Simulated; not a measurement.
# Permittivity against band gap in insulators

Plane-wave DFT, LDA, scalar-relativistic PAW potentials, cutoff 420 eV, no spin-orbit coupling; no spin polarisation. Relaxed crystals; ε∞, Born charges and zone-centre modes by linear response, the static permittivity ε0 as ε∞ plus the sum over polar modes (harmonic, 0 K, means of the diagonal; stability checked at Γ only), gaps on the k mesh. A strong mode gives over 5 % of ε0 − ε∞.

| crystal | k mesh | gap (eV) | ε∞ | largest Born charge (e) | lowest strong polar mode (cm⁻¹) | ε0 |
| --- | --- | --- | --- | --- | --- | --- |
| SiO₂ (P3_121) | 6×6×4 | 5.83 | 2.54 | 3.36 | 341 | 4.7 |
| CaF₂ (Fm-3m) | 8×8×8 | 7.38 | 2.37 | 2.38 | 278 | 7.3 |
| AlN (P6_3mc) | 12×12×6 | 4.42 | 4.47 | 2.58 | 620 | 8.5 |
| MgO (Fm-3m) | 10×10×10 | 5.04 | 3.18 | 1.97 | 408 | 9.8 |

The lattice part ε0 − ε∞ is a sum over polar modes of terms that go as (mode charge)²/(Mω² V), with M the moving mass and V the cell volume. Mω² is the mode's spring constant, so weak springs, large Born charges and dense packing raise it. It is largest in MgO (Fm-3m) (6.6), although CaF₂ (Fm-3m) has the lowest strong polar mode: frequency alone doesn't decide, since heavy atoms lower it without weakening the springs, and small charges or a roomy cell weaken the response.

Q: How thick may each film be at an equivalent oxide thickness of 1 nm, and which holds back direct tunnelling best?

A: A film of permittivity κ = ε0 and thickness t has the capacitance of SiO₂ (κ = 3.9) of thickness t × 3.9/κ, so t = κ/3.9 nm: SiO₂ (P3_121) 1.2 nm, CaF₂ (Fm-3m) 1.9 nm, AlN (P6_3mc) 2.2 nm, MgO (Fm-3m) 2.5 nm. The tunnelling current falls as exp(−2t√(2m*Φ)/ħ), so at fixed capacitance the exponent goes as κ√(m*Φ). Band offsets and tunnelling masses weren't computed; with a barrier in proportion to the gap and equal masses the measure is κ√E_g: MgO (Fm-3m) 22, CaF₂ (Fm-3m) 20, AlN (P6_3mc) 18, SiO₂ (P3_121) 11. By it MgO (Fm-3m) and CaF₂ (Fm-3m) lead, within 10 % of each other and too close to part. A real choice also needs offsets of over 1 eV to both bands of the channel, stability against it, and few traps; Kohn–Sham gaps are too small and ε∞ somewhat too large, and films are often amorphous or of another phase.

Cost: about 25 core-minutes for the runs cited, on Intel Xeon Processor @ 2.70GHz, Intel Xeon Platinum 8375C (Ice Lake), Intel Xeon Processor @ 2.50GHz (Skylake/Cascade Lake) and other processors (shared hosts).